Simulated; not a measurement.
# KTiS2: how the settings move a single-point run

How sensitive is a single-point run of KTiS2 to its settings? A reference run comes first, then one run with altered input.

Method: reference: DFT, PBE, PAW with the program's default frozen-core files, scalar-relativistic.

### Step 1. Starting point

The structure is trigonal, space group R-3m (No. 166). Conventional cell: a = 3.469 Å, b = 3.469 Å, c = 20.736 Å, α = 90.00°, β = 90.00°, γ = 120.00°. Around K (site symmetry -3m) lie 6 S at 2.94 Å. Ti (site symmetry -3m) has 6 S at 2.39 Å as nearest neighbours. S (site symmetry 3m) is surrounded by 3 Ti at 2.39 Å and 3 K at 2.94 Å.

Coordinates:

```cif
data_structure
_symmetry_space_group_name_H-M 'P 1'
_symmetry_Int_Tables_number 1
_cell_length_a 7.1965
_cell_length_b 7.1965
_cell_length_c 7.1965
_cell_angle_alpha 27.897
_cell_angle_beta 27.897
_cell_angle_gamma 27.897
_cell_volume 72.05
loop_
_atom_site_label
_atom_site_type_symbol
_atom_site_fract_x
_atom_site_fract_y
_atom_site_fract_z
_atom_site_occupancy
K1 K 0.50000 0.50000 0.50000 1
Ti1 Ti 0.00000 0.00000 0.00000 1
S1 S 0.72947 0.72947 0.72947 1
S2 S 0.27053 0.27053 0.27053 1
```

### Step 2. The reference run

Contents of input.yaml:

```yaml
crystal:
  lattice:
    - [1.7347114358, 1.0015361144, 6.912093321]
    - [-1.7347114358, 1.0015361144, 6.912093321]
    - [0.0, -2.0030722288, 6.912093321]
  atoms:
    - { symbol: K, position: [0.5, 0.5, 0.5] }
    - { symbol: Ti, position: [0.0, 0.0, 0.0] }
    - { symbol: S, position: [0.729474, 0.729474, 0.729474] }
    - { symbol: S, position: [0.270526, 0.270526, 0.270526] }
kpoints:
  mp_grid: { grid: [9, 9, 9] }
scf:
  occupations: { method: fermi_dirac, width: 0.05 }
  lower_state_search: "off"
hamiltonian:
  xc: pbe
  pseudopotentials: { kind: paw }
output:
  forces: true
  stress: true
  eigenvalues: true
  write_density: true
  write_potential: true
  elf: true
  volumetric_format: npy
```

Started as:

```
dft run input.yaml --threads 2 --pin off --max-ram 6144MiB --backend cpu --events-out ev --progress --plain --runs-dir out
```

From the output:

```text
[...]
Basis set: ecut = 420 eV, 1403 PW (Γ), FFT grids on a1−a2, a2, −a2+a3, exchange–correlation on 48×100×48 points (8 copies of the dense FFT grid, shifted against one another)
[...]
k-points: 85 of 729
[...]
SCF iter   1: F=—  HF=-5846.554551 eV  |F-HF|=—  |Δ(HF+E_count)|=         —  Δρ=1.75e-3  dr2=2.64e-3  ethr=1.77e-3  ⟨swp⟩=6.0  Hψ=9345  notcnv=0
preconditioner: auto → Kerker (q_TF=auto, 2.395 Å⁻¹)  [metal: Δε(μ)=0.006 eV  Ē_g=10.002 eV  σ=0.050 eV  W_gap=0.03  n_scr=16 (ndim 8)  ℏωp=21.0 eV  f_vac=0.008  D(μ)=2.81/eV (n_scr^D=28)]
SCF iter   2: F=—  HF=-5846.552997 eV  |F-HF|=—  |Δ(HF+E_count)|=   1.55e-3  Δρ=1.07e-3  dr2=1.36e-3  ethr=8.01e-6  ⟨swp⟩=1.3  Hψ=2499  notcnv=0
[...]
SCF iter   6: F=—  HF=-5846.552869 eV  |F-HF|=—  |Δ(HF+E_count)|=   2.07e-7  Δρ=1.25e-5  dr2=1.94e-7  ethr=4.55e-9  ⟨swp⟩=2.8  Hψ=3065  notcnv=0
SCF iter   7: F=-5846.552869 eV  HF=-5846.552869 eV  |F-HF|=2.58e-9  |Δ(HF+E_count)|=   3.28e-8  Δρ=3.54e-6  dr2=9.00e-9  ethr=3.03e-10  ⟨swp⟩=8.8  Hψ=11508  notcnv=0
[...]
SCF converged after 7 iterations
Free energy (F): -5846.552869 eV
[...]
E sigma→0 (E₀):  -5846.541798 eV
[...]
Fermi energy:    10.495473 eV
[...]
  P = ⅓ Tr σ = 13.6378 GPa (136.378 kbar)
[...]
```

Wall time 3 s (2 threads of Intel Xeon Platinum 8488C (Sapphire Rapids), shared host); peak memory 0.46 GiB.

### Step 3. Changed: xc pbesol, hubbard.sites [{species: Ti, l: d, u_eff: 2.0}], hubbard.double_counting fll

input.yaml, as its differences from that of step 2:

```diff
@@ -16,4 +16,5 @@
 hamiltonian:
-  xc: pbe
+  xc: pbesol
   pseudopotentials: { kind: paw }
+  hubbard: { sites: [{ species: Ti, l: d, u_eff: 2.0 }], double_counting: fll }
 output:
```

Started as:

```
dft run input.yaml --threads 2 --pin off --max-ram 6144MiB --backend cpu --events-out ev --progress --plain --runs-dir out
```

The program printed, cut to the lines that bear on the results:

```text
[...]
K: projections on atomic orbitals take those of the free atom [Ne] 3s2 3p6 4s1, of charge +0.00 (hamiltonian.pseudopotentials.projection_atoms); the dataset's partial waves leave at most 2.3e-7 of an orbital's norm unspanned inside its sphere
Ti: projections on atomic orbitals take those of the free atom [Ne] 3s2 3p6 3d2 4s2, of charge +0.00 (hamiltonian.pseudopotentials.projection_atoms); the dataset's partial waves leave at most 4.1e-7 of an orbital's norm unspanned inside its sphere
S: projections on atomic orbitals take those of the free atom [Ne] 3s2 3p4, of charge +0.00 (hamiltonian.pseudopotentials.projection_atoms); the dataset's partial waves leave at most 1.6e-7 of an orbital's norm unspanned inside its sphere
[...]
Pseudopotentials: kind: paw
Pseudopotential: K, paw, valence charge 9, recommended cutoff 420 eV (normal)
Pseudopotential: Ti, paw, valence charge 12, recommended cutoff 420 eV (normal)
Pseudopotential: S, paw, valence charge 6, recommended cutoff 420 eV (normal)
Functional definition: PBEsol
[...]
Crystal: 4 atoms, lattice volume = 72.053 Å³
Basis set: ecut = 420 eV, 1403 PW (Γ), FFT grids on a1−a2, a2, −a2+a3, exchange–correlation on 48×100×48 points (8 copies of the dense FFT grid, shifted against one another)
Bands: 21, of which v1, the nominal top of the filled ones, is band 17 counted from 1 (16 counted from 0)
Symmetry: 12 space group operations
Space group: R-3m (ITA 166), of the structure as read, at distance tolerance 4.2e-5 Å
k-points: 85 of 729
[...]
SCF iter   1: F=—  HF=-5763.659149 eV  |F-HF|=—  |Δ(HF+E_count)|=         —  Δρ=4.24e-2  dr2=3.23e0  ethr=3.10e-3  ⟨swp⟩=6.2  Hψ=9475  notcnv=0
[...]
SCF iter  10: F=-5763.131454 eV  HF=-5763.131454 eV  |F-HF|=9.64e-10  |Δ(HF+E_count)|=   1.47e-8  Δρ=2.73e-6  dr2=6.95e-9  ethr=3.03e-10  ⟨swp⟩=9.3  Hψ=11827  notcnv=0
[...]
SCF converged after 10 iterations
Free energy (F): -5763.131454 eV
[...]
E sigma→0 (E₀):  -5763.120514 eV
Entropy (-TS):   -0.021880 eV (-5.470 meV/atom)
Fermi energy:    10.544616 eV
[...]
--- Forces (eV/Å), atoms counted from 1 ---
  atom   1  K      0.00000000     0.00000000     0.00000000
  atom   2  Ti     0.00000000     0.00000000    -0.00000000
  atom   3  S      0.00000000     0.00000000     1.15140493
  atom   4  S      0.00000000    -0.00000000    -1.15140493
[...]
--- Stress (GPa, compression-positive) ---
        9.586556      -0.000000       0.000000
       -0.000000       9.586556       0.000000
        0.000000       0.000000      12.636376
  P = ⅓ Tr σ = 10.6032 GPa (106.032 kbar)
--- Band table (eV; the first three rows and the last of 85) ---
  k-point 0: bands = ["-47.4104", "-23.7976", "-23.7976", "-23.6996", "-20.4141", "-4.7358", "-4.4202", "-3.6476", "-3.6476", "-2.0633", "4.2759", "6.3805", "6.3805", "8.2923", "9.0642", "9.0642", "10.4782", "10.4782", "10.8774", "13.1706", "13.1706"]
[...]
Occupation matrices written to <dir>
```

Wall time 4.8 s (2 threads of Intel Xeon Platinum 8488C (Sapphire Rapids), shared host); peak memory 0.57 GiB.

After a change of functional the difference of the totals has no physical meaning; the pressure goes from 13.6 to 10.6 GPa and the largest force goes from 1.24 to 1.15 eV/Å. The Hubbard U changed too. Cost: 10 SCF cycles against 7, 4.8 s against 3 s.

### Step 4. All runs together

| run | ending | energy change | pressure (GPa) | gap (eV) | force (eV/Å) | cycles | time |
| --- | --- | --- | --- | --- | --- | --- | --- |
| reference | converged | - | 13.6 | 0.00 | 1.24 | 7 | 3 s |
| 1: xc pbesol, hubbard.sites [{species: Ti, l: d, u_eff: 2.0}], hubbard.double_counting fll | converged | not comparable | 10.6 | 0.00 | 1.15 | 10 | 4.8 s |

Residual by cycle in the longest SCF loop of each run; runs are numbered as in the table. The quantity is the density residual dr2, in eV.

| cycle | reference | run 1 |
| --- | --- | --- |
| 1 | 0.00264 | 3.23 |
| 2 | 0.00136 | 0.64 |
| 3 | 1.4e-4 | 0.238 |
| 4 | 2.4e-5 | 0.0237 |
| 5 | 1.5e-6 | 0.00315 |
| 6 | 1.9e-7 | 2.5e-4 |
| 7 | 9.0e-9 | 3.8e-5 |
| 8 | - | 5.7e-6 |
| 9 | - | 1.9e-7 |
| 10 | - | 7.0e-9 |

Total energies don't compare across a change of functional; the pressure goes from 13.6 to 10.6 GPa and the largest force goes from 1.24 to 1.15 eV/Å. The Hubbard U changed too. Cost: 10 SCF cycles against 7, 4.8 s against 3 s. A changed U is a change of model: its shifts are not errors of convergence. The structure is not at rest: the sound run finds 14 GPa, so these are no properties of the relaxed crystal. The reference has no spin polarisation; with Ti present, a magnetic state may lie lower.
